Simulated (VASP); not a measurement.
# InP (P6_3mc) in VASP: a series of runs

One crystal, InP, is run at these levels: PBEsol, RPBE; tasks: single point, relaxation of cell and atoms.

Program: VASP 6.6.1. These are calculated values, not measurements. Logs are shortened: lines on timing, memory, paths and dates and some standing lists are left out, and cuts for length are marked.

## 1. The crystal as given

Symmetry: P6_3mc, No. 186, hexagonal system. Conventional cell: a = 4.168 Å, b = 4.168 Å, c = 6.840 Å, α = 90.00°, β = 90.00°, γ = 120.00°. In (site symmetry 3m) is surrounded by 4 P at 2.55 to 2.56 Å. Around P (site symmetry 3m) lie 4 In at 2.55 to 2.56 Å.

Measurements of this composition are mostly on another form, of space group No. 216.

## 2. Single point, PBEsol

File INCAR:

```
PREC     = Accurate       # precision mode
ENCUT    = 520            # plane-wave cutoff, eV
EDIFF    = 1E-6           # SCF threshold, eV
ISMEAR   = 0              # smearing method
SIGMA    = 0.02           # smearing width, eV
LREAL    = F              # projectors in reciprocal space
LASPH    = T              # aspherical terms in the spheres
NELM     = 100            # most SCF steps
ALGO     = Normal         # electronic algorithm
ISIF     = 2              # what is computed and relaxed
LWAVE    = F              # write WAVECAR
LCHARG   = F              # write CHGCAR
GGA      = PS             # functional
NBANDS   = 26             # bands
```

File KPOINTS:

```
regular mesh
0
Gamma
  12 12 6
```

File POSCAR:

```
InP
1.0
    4.1681106500      0.0000000000      0.0000000000
   -2.0840553300      3.6096897100      0.0000000000
    0.0000000000      0.0000000000      6.8399900700
In P
2 2
Direct
    0.6666666700      0.3333333300      0.5001962500
    0.3333333300      0.6666666700      0.0001962500
    0.6666666700      0.3333333300      0.8748047500
    0.3333333300      0.6666666700      0.3748047500
```

Potentials or basis: VASP PAW PBE potentials, release 64 (In_d, P).

On the command line:

```bash
> cat potpaw_PBE.64/In_d/POTCAR potpaw_PBE.64/P/POTCAR > POTCAR
> mpirun -np 1 vasp_std > vasp.out
```

OUTCAR:

```text
PREC = Accurate
   ENCUT = 520
   EDIFF = 1E-6
   ISMEAR = 0
   LREAL = F
   LASPH = T
   NELM = 100
   ISIF = 2
   GGA = PS

 ion  position               nearest neighbor table
   1  0.667  0.333  0.500-   4 2.55   4 2.55   4 2.55   3 2.56
   2  0.333  0.667  0.000-   3 2.55   3 2.55   3 2.55   4 2.56
   3  0.667  0.333  0.875-   2 2.55   2 2.55   2 2.55   1 2.56
   4  0.333  0.667  0.375-   1 2.55   1 2.55   1 2.55   2 2.56

  LATTYP: Found a hexagonal cell.
 ALAT       =     4.1681106500
 C/A-ratio  =     1.6410289084

  Lattice vectors:

 A1 = (   4.1681106500,   0.0000000000,   0.0000000000)
 A2 = (  -2.0840553300,   3.6096897100,   0.0000000000)
 A3 = (   0.0000000000,   0.0000000000,   6.8399900700)

Analysis of symmetry for initial positions (statically):
=====================================================================
 Subroutine PRICEL returns:
 Original cell was already a primitive cell.

 Routine SETGRP: Setting up the symmetry group for a
 hexagonal supercell.

 Subroutine GETGRP returns: Found 12 space group operations
 (whereof  6 operations were pure point group operations)
 out of a pool of 24 trial point group operations.

The static configuration has the point symmetry C_3v.
 The point group associated with its full space group is C_6v.

Analysis of symmetry for dynamics (positions and initial velocities):
=====================================================================
 Subroutine PRICEL returns:
 Original cell was already a primitive cell.

 Routine SETGRP: Setting up the symmetry group for a
 hexagonal supercell.

 Subroutine GETGRP returns: Found 12 space group operations
 (whereof  6 operations were pure point group operations)
 out of a pool of 24 trial point group operations.

The dynamic configuration has the point symmetry C_3v.
 The point group associated with its full space group is C_6v.

 Subroutine INISYM returns: Found 12 space group operations
 (whereof  6 operations are pure point group operations),
 and found     1 'primitive' translations

----------------------------------------------------------------------------------------

                                     Primitive cell

  volume of cell :     102.9117

  direct lattice vectors                    reciprocal lattice vectors
     4.168110650  0.000000000  0.000000000     0.239916855  0.138516061  0.000000000
    -2.084055330  3.609689710  0.000000000     0.000000000  0.277032122  0.000000000
     0.000000000  0.000000000  6.839990070     0.000000000  0.000000000  0.146199043

  length of vectors
[... 90 lines left out ...]
   IBRION =     -1    ionic relax: 0-MD 1-quasi-New 2-CG
   NFREE  =      0    steps in history (QN), initial steepest desc. (CG)
   ISIF   =      2    stress and relaxation
   ISYM   =      2    0-nonsym 1-usesym 2-fastsym
   POTIM  = 0.5000    time-step for ionic-motion
   TEBEG  =    0.0;   TEEND  =   0.0 temperature during run
   PSTRESS=    0.0 pullay stress
   NELECT =      36.0000    total number of electrons
   NUPDOWN=      -1.0000    fix difference up-down
   EMIN   =  10.00;   EMAX   =-10.00  energy-range for DOS
   EFERMI =   0.00;   METHOD = LEGACY
   ISMEAR =     0;   SIGMA  =   0.02  broadening in eV -4-tet -1-fermi 0-gaus
   EFERMI_NEDOS =   21; number of points for ismear=-14 and -15
   IALGO  =     38    algorithm
   IMIX   =      4    mixing-type and parameters
     AMIX     =   0.40;   BMIX     =  1.00
     AMIX_MAG =   1.60;   BMIX_MAG =  1.00
  volume/ion in A,a.u.               =      25.73       173.62
  Fermi-wavevector in a.u.,A,eV,Ry     =   1.153509  2.179815 18.103666  1.330582
  Thomas-Fermi vector in A             =   2.290152
   LORBIT       =      0    0 simple, 1 ext, 2 COOP (PROOUT), +10 PAW based schemes
   GGA     = PS    functional components
   LHFCALC =     F    Hartree Fock is set to
   AEXX    =    0.0000 exact exchange contribution
   IVDW    =     0    specifies the selected vdW correction
   LEPSILON=     F    determine dielectric tensor
   LRPA    =     F    only Hartree local field effects (RPA)
 non-spin polarized calculation
 Gauss-broadening in eV      SIGMA  =   0.02
  energy-cutoff  :      520.00
  volume of cell :      102.91
 maximum number of plane-waves:      2804
 NGX is ok and might be reduce to    32
   NGX = 15   NGY = 15   NGZ = 25

 number of electron      36.0000001 magnetization

 Free energy of the ion-electron system (eV)
  ---------------------------------------------------
  ext. energy  EPLUGINS =         0.00000000
  ---------------------------------------------------
  free energy    TOTEN  =       -18.29124522 eV

  energy without entropy =      -18.29124522  energy(sigma->0) =      -18.29124522

 E-fermi :   5.0528     XC(G=0):  -9.3758

 val. band max:        4.8968766140   @ k =   0.0000   0.0000   0.0000
 cond. band min:       5.4558389809   @ k =   0.0000   0.0000   0.0000
 fundamental gap:      0.5589623669
 Fermi energy:         5.0527937497

 k-point     1 :       0.0000    0.0000    0.0000
  band No.  band energies     occupation
      1      -9.3658      2.00000
      2      -9.2520      2.00000
      3      -9.2456      2.00000
      4      -9.2456      2.00000
      5      -9.2244      2.00000
      6      -9.2244      2.00000
[... 685 lines left out ...]
     25      11.6923      0.00000
     26      12.3860      0.00000

 [... further k-points ...]

------------------------ aborting loop because EDIFF is reached ----------------------------------------

  FORCE on cell =-STRESS in cart. coord.  units (eV):
  Direction    XX          YY          ZZ          XY          YZ          ZX
  --------------------------------------------------------------------------------------
  -------------------------------------------------------------------------------------
  Total       -0.5909412     -0.5909412     -0.5711953      0.0000000      0.0000000      0.0000000
  in kB       -9.2000512     -9.2000512     -8.8926380      0.0000000      0.0000000      0.0000000
  external PRESSURE =      -9.0975801 kB  Pullay stress =       0.0000000 kB

 VOLUME and BASIS-vectors are now :
 -----------------------------------------------------------------------------
  energy-cutoff  :      520.00
  volume of cell :      102.91
      direct lattice vectors                 reciprocal lattice vectors
     4.168110650  0.000000000  0.000000000     0.239916855  0.138516061  0.000000000
    -2.084055330  3.609689710  0.000000000     0.000000000  0.277032122  0.000000000
     0.000000000  0.000000000  6.839990070     0.000000000  0.000000000  0.146199043

 POSITION                                       TOTAL-FORCE (eV/Angst)
 -----------------------------------------------------------------------------------
      2.08406      1.20323      3.42134        -0.000000      0.000000     -0.004792
     -0.00000      2.40646      0.00134         0.000000     -0.000000     -0.004792
      2.08406      1.20323      5.98366         0.000000      0.000000      0.004792
     -0.00000      2.40646      2.56366        -0.000000     -0.000000      0.004792
 -----------------------------------------------------------------------------------
    total drift:                               -0.000010      0.000006      0.000257

  FREE ENERGIE OF THE ION-ELECTRON SYSTEM (eV)
  ---------------------------------------------------
  free  energy   TOTEN  =       -18.2912452210 eV

  energy  without entropy=      -18.2912452210  energy(sigma->0) =      -18.29124522
```

It took 69 s on 1 thread of Intel Xeon 6975P-C (Granite Rapids), shared host; peak memory 0.33 GiB.

Results:

- Free energy: -18.2912 eV
- Pressure: -0.9 GPa
- Largest force: 0.005 eV/Å
- Band gap on the k mesh: 0.56 eV, direct

Forces on the atoms (eV/Å):
```
In   0.000  0.000 -0.005
In   0.000  0.000 -0.005
P    0.000  0.000  0.005
P    0.000  0.000  0.005
```

Caveat: the PAW data sets were made with another functional, which shifts forces and pressure a little; spin-orbit coupling is left out, which moves the levels of the heavy elements. PBEsol gaps usually lie below the measured ones, often by a third to a half.

## 3. Relaxation of cell and atoms, PBEsol

File INCAR:

```
PREC     = Accurate       # precision mode
ENCUT    = 580            # plane-wave cutoff, eV
EDIFF    = 1E-7           # SCF threshold, eV
ISMEAR   = 0              # smearing method
SIGMA    = 0.02           # smearing width, eV
LREAL    = F              # projectors in reciprocal space
LASPH    = T              # aspherical terms in the spheres
NELM     = 100            # most SCF steps
ALGO     = Normal         # electronic algorithm
ISIF     = 3              # what is computed and relaxed
LWAVE    = F              # write WAVECAR
LCHARG   = F              # write CHGCAR
GGA      = PS             # functional
IBRION   = 2              # ionic algorithm
NSW      = 90             # ionic steps
EDIFFG   = -0.005         # ionic threshold
```

KPOINTS is that of step 2.

POSCAR is that of step 2.

Potentials or basis: VASP PAW PBE potentials, release 64 (In, P).

On the command line:

```bash
> cat potpaw_PBE.64/In/POTCAR potpaw_PBE.64/P/POTCAR > POTCAR
> mpirun -np 1 vasp_std > vasp.out
```

It took 98 s on 1 thread of Intel Xeon 6975P-C (Granite Rapids), shared host; peak memory 0.35 GiB.

The run converged. Its results:

```
Free energy                            : -18.0960 eV
Relaxed volume                         : 26.07 Å³/atom
Relaxed cell                           : a = 4.187 Å, b = 4.187 Å, c = 6.870 Å, α = 90.00°, β = 90.00°, γ = 120.00°
Space group after relaxing (to 0.05 Å) : P6_3mc (No. 186)
Energy gained by relaxing              : 1.0 meV/atom
Ionic steps                            : 3
Pressure after relaxing                : 0.0 GPa
Largest force after relaxing           : 0.004 eV/Å
Band gap on the k mesh                 : 0.55 eV, direct
```

Forces in eV/Å, atoms in the order of the input:
```
In   0.000  0.000 -0.004
In   0.000  0.000 -0.004
P    0.000  0.000  0.004
P    0.000  0.000  0.004
```

The path:
```csv
step,energy change (eV),largest force (eV/Å),pressure (GPa),volume (Å³)
1,0.0000,0.0001,0.93,102.91
2,-0.0024,0.0063,-0.55,105.16
3,-0.0039,0.0040,0.01,104.29
```

Final structure:
```yaml
crystal:
  lattice:
    - [4.18671, 0.00000, 0.00000]
    - [-2.09336, 3.62580, 0.00000]
    - [0.00000, 0.00000, 6.86996]
  atoms:
    - { symbol: In, position: [0.66667, 0.33333, 0.50020] }
    - { symbol: In, position: [0.33333, 0.66667, 0.00020] }
    - { symbol: P, position: [0.66667, 0.33333, 0.87481] }
    - { symbol: P, position: [0.33333, 0.66667, 0.37481] }
```

Levels at points of the mesh, in eV from the valence-band top:
```csv
k point,band 4,band 5,band 6,band 7,band 8,band 9,band 10,band 11,band 12
"(0.00, 0.00, 0.00)",-1.00,-1.00,-0.10,0.00,0.00,0.55,1.12,3.93,3.93
"(0.50, 0.00, 0.00)",-4.82,-3.40,-2.25,-1.91,-0.97,1.79,2.44,3.61,4.73
"(0.00, 0.00, 0.50)",-3.48,-0.55,-0.55,-0.55,-0.55,1.69,1.69,4.51,4.51
"(0.50, 0.00, 0.50)",-5.60,-1.76,-1.76,-1.70,-1.70,1.69,1.69,3.25,3.25
```

Caveat: the PAW data sets were made with another functional, which shifts forces and pressure a little; spin-orbit coupling is left out, which moves the levels of the heavy elements. As with any semilocal functional, this PBEsol gap is likely too small.

## 4. Relaxation of cell and atoms, RPBE

Changes to INCAR since step 3:

```diff
@@ -1,3 +1,3 @@
 PREC     = Accurate       # precision mode
-ENCUT    = 580            # plane-wave cutoff, eV
+ENCUT    = 600            # plane-wave cutoff, eV
 EDIFF    = 1E-7           # SCF threshold, eV
@@ -12,3 +12,3 @@
 LCHARG   = F              # write CHGCAR
-GGA      = PS             # functional
+GGA      = RP             # functional
 IBRION   = 2              # ionic algorithm
```

KPOINTS is that of step 3.

POSCAR is that of step 3.

Potentials or basis: VASP PAW PBE potentials, release 64 (In_d, P).

On the command line:

```bash
> cat potpaw_PBE.64/In_d/POTCAR potpaw_PBE.64/P/POTCAR > POTCAR
> mpirun -np 1 vasp_std > vasp.out
```

Run time: 5.6 min. Hardware: 1 thread of Intel Xeon 6975P-C (Granite Rapids), shared host; peak memory 0.4 GiB.

Results (log left out):

```yaml
Free_energy: -15.4891 eV
Relaxed_volume: 27.21 Å³/atom
Relaxed_cell: a = 4.247 Å, b = 4.247 Å, c = 6.969 Å, α = 90.00°, β = 90.00°, γ = 120.00°
Space_group_after_relaxing_to_0.05_Å: P6_3mc (No. 186)
Energy_gained_by_relaxing: 15.3 meV/atom
Ionic_steps: 6
Pressure_after_relaxing: 0.0 GPa
Largest_force_after_relaxing: 0.005 eV/Å
Band_gap_on_the_k_mesh: 0.47 eV, direct
```

Forces in eV/Å, atoms in the order of the input:
```
In   0.000  0.000 -0.005
In   0.000  0.000 -0.005
P    0.000  0.000  0.005
P    0.000  0.000  0.005
```

The path:
| step | energy change (eV) | largest force (eV/Å) | pressure (GPa) | volume (Å³) |
| --- | --- | --- | --- | --- |
| 1 | 0.0000 | 0.0012 | 3.48 | 102.91 |
| 2 | -0.0512 | 0.0158 | -1.21 | 111.47 |
| 3 | -0.0613 | 0.0118 | 0.01 | 108.86 |
| 4 | -0.0613 | 0.0120 | -0.05 | 108.98 |
| 5 | -0.0614 | 0.0050 | 0.01 | 108.85 |
| 6 | -0.0614 | 0.0045 | 0.02 | 108.85 |

Final structure:
```
In P
1.0
     4.24678    0.00000    0.00000
    -2.12339    3.67782    0.00000
     0.00000    0.00000    6.96887
In P
2 2
Direct
  0.66667 0.33333 0.50011
  0.33333 0.66667 0.00011
  0.66667 0.33333 0.87489
  0.33333 0.66667 0.37489
```

Levels at points of the mesh, in eV from the valence-band top:
```tsv
k point	band 16	band 17	band 18	band 19	band 20	band 21
(0.00, 0.00, 0.00)	-0.09	0.00	0.00	0.47	1.18	4.01
(0.50, 0.00, 0.00)	-2.08	-1.70	-0.89	1.99	2.44	3.78
(0.00, 0.00, 0.50)	-0.50	-0.50	-0.50	1.70	1.70	4.57
(0.50, 0.00, 0.50)	-1.62	-1.56	-1.56	1.83	1.83	3.41
```

Caveat: the PAW data sets were made with another functional, which shifts forces and pressure a little; spin-orbit coupling is left out, which moves the levels of the heavy elements.

## 5. The runs side by side

| task | level | potentials or basis | cell | cutoff (eV) | gap on the mesh (eV) | pressure (GPa) | relaxed volume (Å³/atom) |
| --- | --- | --- | --- | --- | --- | --- | --- |
| single point | PBEsol | VASP PAW PBE potentials, release 64 (In_d, P) | as given | 520 | 0.56 | -0.9 | - |
| relaxation of cell and atoms | PBEsol | VASP PAW PBE potentials, release 64 (In, P) | relaxed | 580 | 0.55 | 0.0 | 26.07 |
| relaxation of cell and atoms | RPBE | VASP PAW PBE potentials, release 64 (In_d, P) | relaxed | 600 | 0.47 | 0.0 | 27.21 |

Alike in all rows: no spin polarisation; k mesh 12 × 12 × 6; smearing gaussian 0.02 eV.

Caveats: the PAW data sets were made with another functional, which shifts forces and pressure a little; spin-orbit coupling is left out, which moves the levels of the heavy elements.

Total energies depend on the potentials used, so only differences within one code and one set of settings carry meaning.
